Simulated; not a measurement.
Starting structure, (001) slab as cut from the bulk (NbAs₂, C2/m (No. 12), (0 0 1) face):

```yaml
crystal:
  lattice:
    - [3.36132, 0.00000, 0.00000]
    - [-1.68066, 4.66652, 0.00000]
    - [0.00000, 0.00000, 22.15605]
  atoms:
    - { symbol: As, position: [0.55658, 0.07650, 0.33851] }
    - { symbol: As, position: [0.29733, 0.55799, 0.35580] }
    - { symbol: Nb, position: [0.70816, 0.37965, 0.44020] }
    - { symbol: As, position: [0.99223, 0.94779, 0.46692] }
    - { symbol: As, position: [0.27030, 0.50393, 0.53308] }
    - { symbol: Nb, position: [0.55437, 0.07207, 0.55980] }
    - { symbol: As, position: [0.96520, 0.89374, 0.64420] }
    - { symbol: As, position: [0.70595, 0.37523, 0.66149] }
```

All numbers below come from DFT PBEsol, scalar-relativistic, plane waves, PAW. Plane waves to 420 eV, a k mesh through Γ of 11×8×1 on the computed 8-atom cell and Gaussian smearing (0.10 eV); no spin polarisation. A dipole correction removes the field between periodic images along c.

All atoms are free. The cell is fixed. Force threshold 0.02 eV/Å.

Question: Where does it end?

Answer: The energy falls by 0.788 eV in 8 steps, to:

```yaml
crystal:
  lattice:
    - [3.36132, 0.00000, 0.00000]
    - [-1.68066, 4.66652, 0.00000]
    - [0.00000, 0.00000, 22.15605]
  atoms:
    - { symbol: As, position: [0.61707, 0.19819, 0.33011] }
    - { symbol: As, position: [0.30440, 0.57294, 0.35577] }
    - { symbol: Nb, position: [0.71127, 0.38594, 0.44177] }
    - { symbol: As, position: [0.99383, 0.95100, 0.46371] }
    - { symbol: As, position: [0.26870, 0.50073, 0.53629] }
    - { symbol: Nb, position: [0.55126, 0.06578, 0.55823] }
    - { symbol: As, position: [0.95813, 0.87878, 0.64423] }
    - { symbol: As, position: [0.64546, 0.25354, 0.66989] }
```

Cost: 1 run of about 14 core-minutes, on AMD EPYC 7R43 (Zen 3) (shared hosts).